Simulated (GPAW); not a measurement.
Here is a GPAW 26.7.0 calculation.

run.py

```python
import spglib
from ase import Atoms
from ase.dft.bandgap import bandgap
from ase.io import read, write
from ase.units import GPa
from gpaw import GPAW, PW

atoms = read('TmSb.cif')
cell, positions, numbers = spglib.find_primitive(
    (atoms.cell[:], atoms.get_scaled_positions(), atoms.numbers), symprec=1e-4)
atoms = Atoms(numbers, cell=cell, scaled_positions=positions, pbc=True)
atoms.set_initial_magnetic_moments([3.0, 0.0])

calc = GPAW(mode=PW(650),
            xc='MGGA_X_R2SCAN+MGGA_C_R2SCAN',
            kpts={'size': (6, 6, 6), 'gamma': True},
            occupations={'name': 'fermi-dirac', 'width': 0.05},
            nbands=34,
            maxiter=120,
            txt='gpaw.txt')
atoms.calc = calc
energy = atoms.get_potential_energy()
forces = atoms.get_forces()
stress = atoms.get_stress()
calc.write('gs.gpw')
write('result.traj', atoms)
print(f'Energy: {energy:.6f} eV')
print('Forces (eV/A):')
print(forces.round(4))
print('Stress (GPa):', (stress / GPa).round(3))
print('Moments:', calc.get_magnetic_moments().round(3))
print('Fermi level:', round(calc.get_fermi_level(), 4), 'eV')
print(f'Gap: {bandgap(calc)[0]:.4f} eV, direct: {bandgap(calc, direct=True)[0]:.4f} eV')
```

The input TmSb.cif:

```cif
data_TmSb
_cell_length_a 6.26405229
_cell_length_b 6.26405229
_cell_length_c 6.26405229
_cell_angle_alpha 90.00000000
_cell_angle_beta 90.00000000
_cell_angle_gamma 90.00000000
_space_group_name_H-M_alt 'Fm-3m'
_space_group_name_Hall '-F 4 2 3'
_space_group_IT_number 225
loop_
_space_group_symop_operation_xyz
'x,y,z'
'-x,-y,-z'
'-y,x,z'
'y,-x,-z'
'-x,-y,z'
'x,y,-z'
'y,-x,z'
'-y,x,-z'
'x,-y,-z'
'-x,y,z'
'-y,-x,-z'
'y,x,z'
'-x,y,-z'
'x,-y,z'
'y,x,-z'
'-y,-x,z'
'z,x,y'
'-z,-x,-y'
'z,-y,x'
'-z,y,-x'
'z,-x,-y'
'-z,x,y'
'z,y,-x'
'-z,-y,x'
'-z,x,-y'
'z,-x,y'
'-z,-y,-x'
'z,y,x'
'-z,-x,y'
'z,x,-y'
'-z,y,x'
'z,-y,-x'
'y,z,x'
'-y,-z,-x'
'x,z,-y'
'-x,-z,y'
'-y,z,-x'
'y,-z,x'
'-x,z,y'
'x,-z,-y'
'-y,-z,x'
'y,z,-x'
'-x,-z,-y'
'x,z,y'
'y,-z,-x'
'-y,z,x'
'x,-z,y'
'-x,z,-y'
'x,y+1/2,z+1/2'
'-x,-y+1/2,-z+1/2'
'-y,x+1/2,z+1/2'
'y,-x+1/2,-z+1/2'
'-x,-y+1/2,z+1/2'
'x,y+1/2,-z+1/2'
'y,-x+1/2,z+1/2'
'-y,x+1/2,-z+1/2'
'x,-y+1/2,-z+1/2'
'-x,y+1/2,z+1/2'
'-y,-x+1/2,-z+1/2'
[... 41 lines left out ...]
'-x+1/2,-y,z+1/2'
'x+1/2,y,-z+1/2'
'y+1/2,-x,z+1/2'
'-y+1/2,x,-z+1/2'
'x+1/2,-y,-z+1/2'
'-x+1/2,y,z+1/2'
'-y+1/2,-x,-z+1/2'
'y+1/2,x,z+1/2'
'-x+1/2,y,-z+1/2'
'x+1/2,-y,z+1/2'
'y+1/2,x,-z+1/2'
'-y+1/2,-x,z+1/2'
'z+1/2,x,y+1/2'
'-z+1/2,-x,-y+1/2'
'z+1/2,-y,x+1/2'
'-z+1/2,y,-x+1/2'
'z+1/2,-x,-y+1/2'
'-z+1/2,x,y+1/2'
'z+1/2,y,-x+1/2'
'-z+1/2,-y,x+1/2'
'-z+1/2,x,-y+1/2'
'z+1/2,-x,y+1/2'
'-z+1/2,-y,-x+1/2'
'z+1/2,y,x+1/2'
'-z+1/2,-x,y+1/2'
'z+1/2,x,-y+1/2'
'-z+1/2,y,x+1/2'
'z+1/2,-y,-x+1/2'
'y+1/2,z,x+1/2'
'-y+1/2,-z,-x+1/2'
'x+1/2,z,-y+1/2'
'-x+1/2,-z,y+1/2'
'-y+1/2,z,-x+1/2'
'y+1/2,-z,x+1/2'
'-x+1/2,z,y+1/2'
'x+1/2,-z,-y+1/2'
'-y+1/2,-z,x+1/2'
'y+1/2,z,-x+1/2'
'-x+1/2,-z,-y+1/2'
'x+1/2,z,y+1/2'
'y+1/2,-z,-x+1/2'
'-y+1/2,z,x+1/2'
'x+1/2,-z,y+1/2'
'-x+1/2,z,-y+1/2'
'x+1/2,y+1/2,z'
'-x+1/2,-y+1/2,-z'
'-y+1/2,x+1/2,z'
'y+1/2,-x+1/2,-z'
'-x+1/2,-y+1/2,z'
'x+1/2,y+1/2,-z'
'y+1/2,-x+1/2,z'
'-y+1/2,x+1/2,-z'
'x+1/2,-y+1/2,-z'
'-x+1/2,y+1/2,z'
'-y+1/2,-x+1/2,-z'
'y+1/2,x+1/2,z'
'-x+1/2,y+1/2,-z'
'x+1/2,-y+1/2,z'
'y+1/2,x+1/2,-z'
'-y+1/2,-x+1/2,z'
'z+1/2,x+1/2,y'
'-z+1/2,-x+1/2,-y'
'z+1/2,-y+1/2,x'
'-z+1/2,y+1/2,-x'
'z+1/2,-x+1/2,-y'
'-z+1/2,x+1/2,y'
'z+1/2,y+1/2,-x'
'-z+1/2,-y+1/2,x'
'-z+1/2,x+1/2,-y'
'z+1/2,-x+1/2,y'
'-z+1/2,-y+1/2,-x'
'z+1/2,y+1/2,x'
'-z+1/2,-x+1/2,y'
'z+1/2,x+1/2,-y'
'-z+1/2,y+1/2,x'
'z+1/2,-y+1/2,-x'
'y+1/2,z+1/2,x'
'-y+1/2,-z+1/2,-x'
'x+1/2,z+1/2,-y'
'-x+1/2,-z+1/2,y'
'-y+1/2,z+1/2,-x'
'y+1/2,-z+1/2,x'
'-x+1/2,z+1/2,y'
'x+1/2,-z+1/2,-y'
'-y+1/2,-z+1/2,x'
'y+1/2,z+1/2,-x'
'-x+1/2,-z+1/2,-y'
'x+1/2,z+1/2,y'
'y+1/2,-z+1/2,-x'
'-y+1/2,z+1/2,x'
'x+1/2,-z+1/2,y'
'-x+1/2,z+1/2,-y'
loop_
_atom_site_label
_atom_site_type_symbol
_atom_site_symmetry_multiplicity
_atom_site_Wyckoff_symbol
_atom_site_fract_x
_atom_site_fract_y
_atom_site_fract_z
_atom_site_occupancy
Tm1 Tm 4 b 0.5000000000 0.0000000000 0.0000000000 1
Sb1 Sb 4 a 0.0000000000 0.0000000000 0.0000000000 1
```

Potentials or basis: GPAW PAW data sets (gpaw-data 1.2.1), pw.

The run is started by

```sh
$ OMP_NUM_THREADS=1 python run.py
```

(1) Predict the pressure.

(2) Predict the site moments.

Results:

(1) -1.1 GPa.

(2) Tm +1.49; Sb +0.05 μB.

Caveat: the cutoff is short for stress and forces, so pressures can be off by a GPa or more; one-centre terms of the f shell are cut off; the magnetic or orbital state may not be the lowest; the PAW data sets were made with another functional, which shifts forces and pressure a little; spin-orbit coupling is left out, which moves the levels of the heavy elements; without U or exact exchange the f levels are misplaced, which can close gaps and shift moments and volumes.

The r2SCAN single point behind this (2 atoms in its input) took 4.5 min of wall time on one thread of Arm Neoverse V2. The host was shared, so the time is rough.
